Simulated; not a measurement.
This script drives the program's Python interface.

`tlbite2.py`:
```python
"""Convergence of TlBiTe2 with the k-point mesh."""

import dft as az
from tabulate import tabulate

OCCUPATIONS = "Marzari-Vanderbilt"
SMEARING_WIDTH = 0.01
MAX_SCF = 80

lattice = az.Lattice.of(
    (4.595419, 0.0, 0.0),
    (0.0, 4.595419, 0.0),
    (0.0, 0.0, 6.473883),
)
sites = [
    ("Tl", (0.0, 0.0, 0.0)),
    ("Bi", (0.5, 0.5, 0.5)),
    ("Te", (0.0, 0.0, 0.5)),
    ("Te", (0.5, 0.5, 0.0)),
]
tlbite2 = az.Crystal(lattice=lattice)
for symbol, position in sites:
    tlbite2 = tlbite2.atom(symbol, position)

base = tlbite2.calculation()
base = base.occupations(OCCUPATIONS, width=SMEARING_WIDTH)
base = base.functional(az.Functional.PBESOL)
base = base.basis(16 * az.Ha)
base = base.scf(max_iterations=MAX_SCF)

rows = []
for value in [(2, 2, 1), (2, 2, 2), (3, 3, 2), (4, 4, 3), (5, 5, 4), (6, 6, 5)]:
    r = base.kpoints(mesh=value).run().report
    rows.append((value, r["free_energy_ev"] / len(r["lattice"]["sites"]), r["n_iterations"], r["n_kpoints"]))

print(tabulate(rows, headers=["mesh", "F/atom (eV)", "iterations", "k-points"], floatfmt=".4f", tablefmt="simple"))

# differences from the last row
for row in rows[:-1]:
    shift = 1000 * (row[1] - rows[-1][1])
    print(f"{row[0]}: {shift:+.2f} meV/atom" + ("  (within 5 meV)" if abs(shift) < 5 else ""))
```

It is started by `python tlbite2.py`. Estimate its wall time and peak memory on 1 thread of Arm Neoverse V1, on a shared host.

It took about 23 s, with a peak of 0.51 GiB, for 6 runs of the engine.

Running `python tlbite2.py` prints:
```text
mesh         F/atom (eV)    iterations    k-points
---------  -------------  ------------  ----------
(2, 2, 1)     -9335.8980             8           3
(2, 2, 2)     -9335.0679            11           6
(3, 3, 2)     -9335.2473             8           6
(4, 4, 3)     -9335.3464            15          12
(5, 5, 4)     -9335.3489             7          18
(6, 6, 5)     -9335.3319             9          30
(2, 2, 1): -566.13 meV/atom
(2, 2, 2): +264.03 meV/atom
(3, 3, 2): +84.58 meV/atom
(4, 4, 3): -14.48 meV/atom
(5, 5, 4): -16.99 meV/atom
```

Notes:
- Spin-orbit coupling, which matters for elements this heavy, is left out.
- The structure comes from a database of computed cells and needn't be a stable or known phase.
- Shifts are counted from the finest mesh, which is itself no proven limit.
